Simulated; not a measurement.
Input, command and steps of a relaxation.

```yaml
crystal:
  lattice:
    - [3.3881782109, 0.0, 0.0]
    - [-1.6940891055, 2.9342484032, 0.0]
    - [1.0624537247, 0.0, 11.8050413859]
  atoms:
    - { symbol: Hf, position: [0.6599334437, 0.3294476623, 0.8992928928] }
    - { symbol: Hf, position: [0.3304857815, 0.6705523377, 0.3992928928] }
    - { symbol: Hf, position: [0.6695142185, 0.3294476623, 0.6007071072] }
    - { symbol: Hf, position: [0.3400665563, 0.6705523377, 0.1007071072] }
    - { symbol: S, position: [-0.0025691422, -0.0051382844, 0.75] }
    - { symbol: S, position: [0.0025691422, 0.0051382844, 0.25] }
basis:
  ecutwfc: 420
kpoints:
  mp_grid: { grid: [12, 12, 4] }
hamiltonian:
  xc: pbe
scf:
  occupations: { method: gaussian, width: 0.1 }
output:
  forces: true
  stress: true
  eigenvalues: true
relax:
  adjacent_minimum: "off"
  f_tol: 0.008
  max_steps: 40
```

```bash
dft run input.yaml --threads 1 --pin off --max-ram 2560MiB --backend cpu --events-out ev --progress --plain --runs-dir out
```

These are results of DFT PBE, scalar-relativistic, plane waves, PAW, not measurements.

Of 5 frames 5 are shown, positions in Å and forces in eV/Å; the SCF threshold varies from step to step. The mark taken_back stands on steps that the optimiser undid.

```xyz
6
Lattice="3.3882 0.0000 0.0000 -1.6941 2.9342 0.0000 1.0625 0.0000 11.8050" Properties=species:S:1:pos:R:3:forces:R:3 pbc="T T T" step=1 free_energy_over_end_meV_per_atom=0.61
Hf    2.6333    0.9667   10.6162   -0.0744   -0.0046    0.0236
Hf    0.4080    1.9676    4.7137   -0.0744    0.0046    0.0236
Hf    2.3485    0.9667    7.0914    0.0744   -0.0046   -0.0236
Hf    0.1232    1.9676    1.1889    0.0744    0.0046   -0.0236
S     0.7968   -0.0151    8.8538    0.0000   -0.0746    0.0000
S     0.2656    0.0151    2.9513    0.0000    0.0746    0.0000
6
Lattice="3.3882 0.0000 0.0000 -1.6941 2.9342 0.0000 1.0625 0.0000 11.8050" Properties=species:S:1:pos:R:3:forces:R:3 pbc="T T T" step=2 free_energy_over_end_meV_per_atom=5.36 taken_back
Hf    2.6123    0.8915   10.6164   -0.0516    0.2507   -0.0887
Hf    0.3870    2.0428    4.7139   -0.0516   -0.2507   -0.0887
Hf    2.3696    0.8915    7.0911    0.0516    0.2507    0.0887
Hf    0.1443    2.0428    1.1886    0.0516   -0.2507    0.0887
S     0.7968   -0.0957    8.8538    0.0000    0.0522    0.0000
S     0.2656    0.0957    2.9513    0.0000   -0.0522    0.0000
6
Lattice="3.3882 0.0000 0.0000 -1.6941 2.9342 0.0000 1.0625 0.0000 11.8050" Properties=species:S:1:pos:R:3:forces:R:3 pbc="T T T" step=3 free_energy_over_end_meV_per_atom=0.01
Hf    2.6208    0.9516   10.6148   -0.0102    0.0069   -0.0066
Hf    0.3955    1.9826    4.7123   -0.0102   -0.0069   -0.0066
Hf    2.3611    0.9516    7.0928    0.0102    0.0069    0.0066
Hf    0.1358    1.9826    1.1902    0.0102   -0.0069    0.0066
S     0.7968   -0.0346    8.8538    0.0000   -0.0082    0.0000
S     0.2656    0.0346    2.9513    0.0000    0.0082    0.0000
6
Lattice="3.3882 0.0000 0.0000 -1.6941 2.9342 0.0000 1.0625 0.0000 11.8050" Properties=species:S:1:pos:R:3:forces:R:3 pbc="T T T" step=4 free_energy_over_end_meV_per_atom=0.00
Hf    2.6179    0.9512   10.6130    0.0022    0.0010    0.0084
Hf    0.3926    1.9830    4.7105    0.0022   -0.0010    0.0084
Hf    2.3639    0.9512    7.0946   -0.0022    0.0010   -0.0084
Hf    0.1386    1.9830    1.1920   -0.0022   -0.0010   -0.0084
S     0.7968   -0.0353    8.8538    0.0000   -0.0015    0.0000
S     0.2656    0.0353    2.9513    0.0000    0.0015    0.0000
6
Lattice="3.3882 0.0000 0.0000 -1.6941 2.9342 0.0000 1.0625 0.0000 11.8050" Properties=species:S:1:pos:R:3:forces:R:3 pbc="T T T" step=5 free_energy_over_end_meV_per_atom=0.00
Hf    2.6188    0.9516   10.6138    0.0001    0.0004    0.0003
Hf    0.3935    1.9827    4.7113    0.0001   -0.0004    0.0003
Hf    2.3630    0.9516    7.0938   -0.0001    0.0004   -0.0003
Hf    0.1377    1.9827    1.1912   -0.0001   -0.0004   -0.0003
S     0.7968   -0.0353    8.8538    0.0000   -0.0006    0.0000
S     0.2656    0.0353    2.9513    0.0000    0.0006    0.0000
```

The run took 4.8 min on 1 thread of Arm Neoverse V2, on a shared host, peak memory 1 GiB.

Spin–orbit coupling is left out, which can shift energies with elements as heavy as these.